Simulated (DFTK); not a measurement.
## CsPbCl3 under changes of volume

One of the cells (35.217 Å³/atom); the others are scaled copies at fixed shape and fractional positions:

```xyz
5
Lattice="5.6050 0.0000 0.0000 0.0000 5.6050 0.0000 0.0000 0.0000 5.6050" Properties=species:S:1:pos:R:3 pbc="T T T"
Pb    2.8025    2.8025    2.8025
Cs    0.0000    0.0000    0.0000
Cl    2.8025    0.0000    2.8025
Cl    0.0000    2.8025    2.8025
Cl    2.8025    2.8025    0.0000
```

| Property | Result |
| --- | --- |
| Program | DFTK 0.8.2 |
| Functional | RPBE |
| Potentials or basis | SPMS 1.0 (PBE) |
| Cutoff | 816 eV |
| k mesh | 3 × 3 × 3 |
| Occupations | fermi-dirac, width 0.05 eV |
| Spin | no spin polarisation |

```csv
volume (Å³/atom),energy over the lowest point (meV/atom),pressure (GPa),gap on the mesh (eV)
33.104,83.57,5.3,4.36
33.809,62.22,4.5,4.38
34.513,44.23,3.7,4.39
35.217,?,?,?
35.922,17.12,2.5,4.40
36.626,7.43,1.9,4.40
37.330,0.00,1.4,4.40
```

What does the run at 35.217 Å³/atom give?

Energy over the lowest point 29.30 meV/atom; pressure 3.1 GPa; gap on the mesh 4.39 eV.

Worked out: A Birch-Murnaghan fit of order 3 (a polynomial in V^(-2/3)) to the other rows has no minimum within the range. It gives 29.31 meV/atom at 35.217 Å³/atom, against the run's 29.30, and -dE/dV = 3.1 GPa, against 3.1. A parabola through the other rows of the gap, of slope 0.29 eV per unit of ln V (its deformation potential) there, gives 4.40 eV, against the run's 4.39.

Energies are extrapolated to zero smearing.

Caveats: the minimum lies near or beyond the end of the volumes run; the potentials were made for another functional, which shifts forces and pressure; spin-orbit coupling is left out, which as a rule narrows the gap of such compounds by several tenths of an eV; an odd mesh through Γ misses points on the zone boundary, where band edges often lie.

Time and hardware: 7 timed runs behind this (RPBE single point; inputs of 5 atoms) needed 33 to 47 s of wall time each (median 40 s), on one thread of Intel Xeon Platinum 8488C (Sapphire Rapids). Launch command: `julia --threads=1 run.jl`. The hosts were shared with other jobs, which can slow a run.
